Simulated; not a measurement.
# Si2N2O: one candidate structure, part 2 of 2

Aim: relax Si2N2O from this start, structure reported for this formula (Cmc2_1, No. 36), and see where it ends.

DFT PBE, scalar-relativistic, plane waves, PAW. Earlier steps stand in the parts before.

## Step 4: The relaxation

input.yaml

```yaml
crystal:
  lattice:
    - [4.4814896835, -2.7731835005, 0.0]
    - [4.4814896835, 2.7731835005, 0.0]
    - [0.0, 0.0, 4.8940639842]
  atoms:
    - { symbol: Si, position: [0.3274163773, 0.026551592, 0.7244313057] }
    - { symbol: Si, position: [0.6725836227, 0.973448408, 0.2244313057] }
    - { symbol: Si, position: [0.973448408, 0.6725836227, 0.7244313057] }
    - { symbol: Si, position: [0.026551592, 0.3274163773, 0.2244313057] }
    - { symbol: "N", position: [0.3428766606, 0.0957645299, 0.3803186441] }
    - { symbol: "N", position: [0.6571233394, 0.9042354701, 0.8803186441] }
    - { symbol: "N", position: [0.9042354701, 0.6571233394, 0.3803186441] }
    - { symbol: "N", position: [0.0957645299, 0.3428766606, 0.8803186441] }
    - { symbol: O, position: [0.2092465487, 0.7907534513, 0.7745001005] }
    - { symbol: O, position: [0.7907534513, 0.2092465487, 0.2745001005] }
basis:
  ecutwfc: 420
kpoints:
  mp_grid: { grid: [6, 6, 6] }
hamiltonian:
  xc: pbe
scf:
  occupations: { method: gaussian, width: 0.02 }
output:
  forces: true
  stress: true
  eigenvalues: true
relax:
  adjacent_minimum: "off"
  f_tol: 0.01
  max_steps: 80
  cell: { stress_tol: 0.05 }
```

Started as:

```
dft run input.yaml --threads 1 --pin off --max-ram 2560MiB --backend cpu --events-out ev --progress --plain --runs-dir out
```

Output (excerpt; [...] marks lines left out):

```text
Warning: RAYON_NUM_THREADS=1 ignored (pool sized by the plan → 1); use --threads N
[...]
Pseudopotentials: kind: paw
Pseudopotential: Si, paw, valence charge 4, recommended cutoff 420 eV (normal), Si.paw
Pseudopotential: N, paw, valence charge 5, recommended cutoff 420 eV (normal), N.paw
Pseudopotential: O, paw, valence charge 6, recommended cutoff 420 eV (normal), O.paw
Functional definition: PBE
[...]
Crystal: 10 atoms, lattice volume = 121.647 Å³
Basis set: ecut = 420 eV, 2359 PW (Γ), exchange–correlation on 72×72×72 points (8 copies of the dense FFT grid, shifted against one another)
Bands: 34, of which v1, the nominal top of the filled ones, is band 24 counted from 1 (23 counted from 0)
Symmetry: 4 space group operations
Space group: Cmc21 (ITA 36), of the structure as read, at distance tolerance 5.0e-5 Å
k-points: 52 of 216 (time reversal used)
[...]
  cell:  # Å, volume = 121.7948 Å³
    - [4.482159179735774, -2.7743922951611895, 0.0]
    - [4.482159179735774, 2.7743922951611895, 0.0]
    - [0.0, 0.0, 4.897153253916704]
  atoms:
    - { symbol: Si, position: [0.3273739600040383, 0.026632617748979626, 0.7244449573927663] }
    - { symbol: Si, position: [0.6726260399959618, 0.9733673822510203, 0.22444495739276618] }
    - { symbol: Si, position: [0.9733673822510203, 0.6726260399959618, 0.7244449573927663] }
    - { symbol: Si, position: [0.026632617748979626, 0.3273739600040383, 0.22444495739276618] }
    - { symbol: N, position: [0.3429427457353879, 0.09589066774305817, 0.38029708649413685] }
    - { symbol: N, position: [0.6570572542646121, 0.9041093322569419, 0.880297086494137] }
    - { symbol: N, position: [0.9041093322569419, 0.6570572542646121, 0.38029708649413685] }
    - { symbol: N, position: [0.09589066774305817, 0.3429427457353879, 0.880297086494137] }
    - { symbol: O, position: [0.20936699033928702, 0.790633009660713, 0.7745159123261938] }
    - { symbol: O, position: [0.790633009660713, 0.20936699033928702, 0.2745159123261938] }
```

Wall time 56 s (1 thread of AMD EPYC 7R43 (Zen 3), shared host); peak memory 0.51 GiB.

Relaxation path:

| step | E - E(step 1) (eV/cell) | largest force component (eV/Å) | pressure (GPa) | volume (Å³) |
| --- | --- | --- | --- | --- |
| 1 | 0.0000 | 0.0219 | 0.25 | 121.65 |
| 2 | 0.0001 | 0.0154 | 0.13 | 121.72 |
| 3 | 0.0003 | 0.0057 | -0.01 | 121.79 |
| 4 | -0.0002 | 0.0057 | 0.00 | 121.79 |

Step 1 is the start. Step 4 repeats the geometry before it on a plane-wave basis chosen anew for that cell, so its energy need not be comparable with the rows above.

Lengths and angles in the start's conventional setting:

|  | before | after | change |
| --- | --- | --- | --- |
| a (Å) | 8.963 | 8.964 | 0.0 % |
| b (Å) | 5.546 | 5.549 | 0.0 % |
| c (Å) | 4.894 | 4.897 | +0.1 % |
| volume (Å³/atom) | 12.16 | 12.18 | +0.1 % |
| shortest distance (Å) | 1.638 | 1.639 | 0.0 % |
| space group (0.01 Å) | Cmc2_1 | Cmc2_1 | same |

The run keeps the 4 symmetry operations of the start, so it could not have lowered the symmetry.

## Step 5: Changed: accuracy high, ecutwfc left out

input.yaml

```yaml
crystal:
  lattice:
    - [4.4821591797, -2.7743922952, 0.0]
    - [4.4821591797, 2.7743922952, 0.0]
    - [0.0, 0.0, 4.8971532539]
  atoms:
    - { symbol: Si, position: [0.32737396, 0.0266326177, 0.7244449574] }
    - { symbol: Si, position: [0.67262604, 0.9733673823, 0.2244449574] }
    - { symbol: Si, position: [0.9733673823, 0.67262604, 0.7244449574] }
    - { symbol: Si, position: [0.0266326177, 0.32737396, 0.2244449574] }
    - { symbol: "N", position: [0.3429427457, 0.0958906677, 0.3802970865] }
    - { symbol: "N", position: [0.6570572543, 0.9041093323, 0.8802970865] }
    - { symbol: "N", position: [0.9041093323, 0.6570572543, 0.3802970865] }
    - { symbol: "N", position: [0.0958906677, 0.3429427457, 0.8802970865] }
    - { symbol: O, position: [0.2093669903, 0.7906330097, 0.7745159123] }
    - { symbol: O, position: [0.7906330097, 0.2093669903, 0.2745159123] }
kpoints:
  mp_grid: { grid: [6, 6, 6] }
hamiltonian:
  xc: pbe
scf:
  occupations: { method: gaussian, width: 0.02 }
output:
  forces: true
  eigenvalues: true
  stress: true
accuracy: high
```

Started as:

```
dft run input.yaml --threads 1 --pin off --max-ram 2560MiB --backend cpu --events-out ev --progress --plain --runs-dir out
```

Output (excerpt; [...] marks lines left out):

```text
Warning: RAYON_NUM_THREADS=1 ignored (pool sized by the plan → 1); use --threads N
[...]
Pseudopotentials: kind: paw
Pseudopotential: Si, paw, valence charge 4, recommended cutoff 420 eV (normal), Si.paw
Pseudopotential: N, paw, valence charge 5, recommended cutoff 420 eV (normal), N.paw
Pseudopotential: O, paw, valence charge 6, recommended cutoff 420 eV (normal), O.paw
Functional definition: PBE
[...]
Crystal: 10 atoms, lattice volume = 121.795 Å³
Basis set: ecut = 420 eV, 2359 PW (Γ), exchange–correlation on 90×90×80 points (8 copies of the dense FFT grid, shifted against one another)
Bands: 34, of which v1, the nominal top of the filled ones, is band 24 counted from 1 (23 counted from 0)
Symmetry: 4 space group operations
Space group: Cmc21 (ITA 36), of the structure as read, at distance tolerance 5.0e-5 Å
k-points: 52 of 216 (time reversal used)
[...]
SCF iter   9: F=-5225.300938 eV  HF=-5225.300938 eV  |F-HF|=1.09e-11  |Δ(HF+E_count)|=  4.65e-10  Δρ=1.07e-7  dr2=1.23e-11  ethr=1.00e-12  ⟨swp⟩=5.2  Hψ=6376  notcnv=0
[...]
SCF converged after 9 iterations
Free energy (F): -5225.300938 eV
[...]
E sigma→0 (E₀):  -5225.300938 eV
Fermi energy:    7.664687 eV
[...]
--- Forces (eV/Å), atoms counted from 1 ---
  atom   1  Si    -0.00001818     0.00421411     0.00209795
  atom   2  Si     0.00001818    -0.00421411     0.00209795
  atom   3  Si     0.00001818     0.00421411     0.00209795
  atom   4  Si    -0.00001818    -0.00421411     0.00209795
  atom   5  N     -0.00014533     0.00187651    -0.00229402
  atom   6  N      0.00014533    -0.00187651    -0.00229402
  atom   7  N      0.00014533     0.00187651    -0.00229402
  atom   8  N     -0.00014533    -0.00187651    -0.00229402
[...]
--- Stress (GPa, compression-positive) ---
       -0.015285       0.000000       0.000000
        0.000000       0.010896       0.000000
        0.000000       0.000000      -0.001923
  P = ⅓ Tr σ = -0.0021 GPa (-0.021 kbar)
--- Band table (eV; the first three rows and the last of 52) ---
[...]
```

Run time: 16 s. Hardware: 1 thread of AMD EPYC 7R43 (Zen 3), shared host; peak memory 0.5 GiB.

| run | ending | energy change | pressure (GPa) | gap (eV) | force (eV/Å) | cycles | time |
| --- | --- | --- | --- | --- | --- | --- | --- |
| step 4 | converged | 0 | 0.0 | 4.90 | 0.01 | - | 56 s |
| variant | converged | 0.0 meV/atom | 0.0 | 4.90 | 0.01 | 9 | 16 s |

The changed input (accuracy level) leaves the energy the same to the digits printed.

## Step 6: Results

The summary covers parts 1 to 2. Changes of volume or cell count from the first structure of part 1.

Formation energies count from the elements, computed with the same settings in runs not shown here.

```
                          quantity                                                                      value
               cell (conventional)  a = 8.964 Å, b = 5.549 Å, c = 4.897 Å, α = 90.00°, β = 90.00°, γ = 90.00°
                       space group                                                            Cmc2_1 (No. 36)
                            volume                                                              12.18 Å³/atom
                   gap on the mesh                                                                    4.90 eV
formation energy from the elements                                                             -1.607 eV/atom
```

In words: The space group stayed Cmc2_1, and from the first guess the volume went from 11.81 to 12.18 Å³/atom. With -1.61 eV/atom it lies under the elements, which doesn't yet make it stable against other compounds of them.

These are semilocal Kohn-Sham gaps, which aren't the measured quantity. Such gaps usually fall short of the measured ones.
